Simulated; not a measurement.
**Al2Ru: a line through a two-coordinate scan**

How does the energy of Al2Ru (I4/mmm, No. 139; 9 atoms in the cell) vary with slide along a2, at slide along a1 = 0.083?

Method: DFT LDA, scalar-relativistic, plane waves, PAW.

4 further runs of the same task are left out: 1 that didn't finish, 3 set aside as unsound or not needed.

### 1 The system as given

Symmetry: I4/mmm, No. 139, tetragonal system. The conventional cell has a = 3.099 Å, b = 3.099 Å, c = 8.351 Å, α = 90.00°, β = 90.00°, γ = 90.00°. Al (site symmetry 4mm) has 5 Ru at 2.56 to 2.85 Å and 5 Al at 2.66 to 2.67 Å as nearest neighbours. Ru (site symmetry 4/mmm) is surrounded by 10 Al at 2.56 to 2.85 Å.

Structure file:

```cif
data_structure
_symmetry_space_group_name_H-M 'P 1'
_symmetry_Int_Tables_number 1
_cell_length_a 4.7154
_cell_length_b 4.7154
_cell_length_c 4.7154
_cell_angle_alpha 141.633
_cell_angle_beta 141.633
_cell_angle_gamma 55.382
_cell_volume 40.10
loop_
_atom_site_label
_atom_site_type_symbol
_atom_site_fract_x
_atom_site_fract_y
_atom_site_fract_z
_atom_site_occupancy
Al1 Al 0.65909 0.65909 0.00000 1
Al2 Al 0.34091 0.34091 0.00000 1
Ru1 Ru 0.00000 0.00000 0.00000 1
```

It goes back to an entry of the Materials Project, which need not be the stable form.

It is the result of an earlier relaxation at this level (volume 13.37 Å³/atom; gap on the mesh: none (metal)).

### 2 What is varied

Gamma surface: rigid slide across a plane, one fault a cell; the plane is (0 0 1) of the conventional cell, and the faces at the cut hold Al and Al.

- slide along a1: 12 values from 0.000 to 0.917, periodic
- slide along a2: 12 values from 0.000 to 0.917, periodic

Nothing else is relaxed (rigid halves, spacing across the cut fixed). Energies count from the perfect crystal. Points are written as (first, second).

The two vectors of the plane (Å): (-3.099, 0.000, 0.000); (0.000, -3.099, 0.000).

### 3 Grid point (1/12, 1/12) of the map's two axes

input.yaml reads:

```yaml
crystal:
  lattice:
    - [-3.0989204128, 0.0, 0.0]
    - [0.0, -3.0989204128, 0.0]
    - [1.2912168387, 1.2912168387, 12.5259440023]
  atoms:
    - { symbol: Al, position: [0.8358600254, 0.8358600254, 0.6060240611] }
    - { symbol: Al, position: [0.1969711366, 0.1969711366, 0.2726907277] }
    - { symbol: Al, position: [0.4747489143, 0.4747489143, 0.9393573944] }
    - { symbol: Al, position: [0.7474788634, 0.7474788634, 0.3939092723] }
    - { symbol: Al, position: [0.1085899746, 0.1085899746, 0.0605759389] }
    - { symbol: Al, position: [0.3863677523, 0.3863677523, 0.7272426056] }
    - { symbol: Ru, position: [-0.0694416667, -0.0694416667, 0.8333] }
    - { symbol: Ru, position: [0.2916694444, 0.2916694444, 0.4999666667] }
    - { symbol: Ru, position: [0.6527805556, 0.6527805556, 0.1666333333] }
basis:
  ecutwfc: 420
kpoints:
  mp_grid: { grid: [13, 13, 3] }
hamiltonian:
  xc: lda
  pseudopotentials: { kind: paw, paw: { folder: soft_1 } }
scf:
  occupations: { method: gaussian, width: 0.15 }
output:
  forces: true
  stress: true
  eigenvalues: true
```

The run is started by

```sh
> dft run input.yaml --threads 4 --pin off --max-ram 8192MiB --backend cpu --events-out ev --progress --plain --runs-dir out
```

Further runs follow: the other points of the line.

Before running it: what results should come out? Wanted: for each run, slide along a2; energy; slope; pressure; largest force on an atom.

**Answer**, as computed:

```
slide along a2  step  energy (J/m²)  slope (J/m² per unit fraction)  pressure (GPa)  largest force on an atom (eV/Å)
         0.000     –           0.28                             0.0             0.3                              1.0
         0.083     3            0.6                             7.2             0.8                              1.6
         0.167     4            1.4                            13.1             1.9                              3.0
         0.250     5            2.7                            16.3             3.5                              4.5
         0.333     –            4.1                            15.4             5.2                              6.0
         0.417     6            5.1                             9.4             6.4                              7.1
         0.500     7            5.5                             0.0             6.9                              7.5
         0.583     –            5.1                            −9.4             6.4                              7.1
         0.667     –            4.1                           −15.4             5.2                              6.0
         0.750     –            2.7                           −16.3             3.5                              4.5
         0.833     –            1.4                           −13.1             1.9                              3.0
         0.917     –            0.6                            −7.2             0.8                              1.6
```

Energies count from the perfect crystal. Rows without a step come from runs not printed here or follow by symmetry. Slopes come from the forces (and the stress, where the cell changes), not from differences of energies.

**Reading.** The lowest point of the line is at 0.000, 0.28 J/m² from the zero. The highest point computed, at 0.500, lies 5.2 J/m² above the lowest. This is one cut through a surface in two coordinates; the map's lowest point lies off it. A rigid map gives upper bounds: relaxing the other coordinates can only lower a point.

Cost: 7 of the runs behind this (inputs of 3 to 9 atoms) took 10 s to 7.5 min of wall time each (median 19 s), on 4 threads of AMD EPYC 7R43 (Zen 3). Among them: LDA single point (5 runs, 9 atoms), 10 to 20 s each; LDA cell relaxation (3 atoms), 20 s. Each time covers all that its run computed. The hosts were shared, and the program was a development build.
